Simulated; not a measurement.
**Co2Ge: strain energy, fitted**

Co2Ge, P6_3/mmc, a = 3.999 Å, c = 5.008 Å. The structure is a Materials Project entry; whether it is the stable form wasn't checked. The program: PBE, PAW, 420 eV, Γ-centred 12×12×8 mesh on 6 atoms, Gaussian smearing 0.10 eV; no spin polarisation. Series: biaxial strain in the a-b plane, c and atoms relaxed; x is the strain in per cent. y is the free energy over the unstrained cell, V0 = 11.561 Å³/atom.

| x (%) | y (meV/atom) |
| --- | --- |
| -3.0 | 35.57 |
| -2.0 | 15.33 |
| -1.0 | 3.71 |
| 0.0 | 0.00 |
| 1.0 | 3.50 |
| 2.0 | 13.51 |
| 3.0 | ? |

Q: Fit y = c2 x² + c3 x³ to the other rows, turn c2 into a modulus, and predict the missing energy.

A: Least squares on the rows shown. y = 3.6067 x² − 0.11494 x³. In eV per unit strain² c2 is 36.07; M is the biaxial modulus (E = M V0 ε²): 36.07 × 160.2 / (11.561) = 500 GPa. At x = 3.0 the fit asked for gives 29.36 meV/atom. The run gave 29.40 meV/atom, so the fit is 0.04 meV/atom too low, a small miss on the scale of the series.

Spin polarisation was left out, and a magnetic state may lie lower.

Wall times with 6 atoms in the input, where recorded: PBE single point, 15 s; PBE cell relaxation (6 runs), 68 s to 1.8 min each. They ran on one thread of AMD EPYC 7R43 (Zen 3). The times give a sense of scale, and aren't a controlled comparison. The hosts were shared with other jobs. The program was a development build.
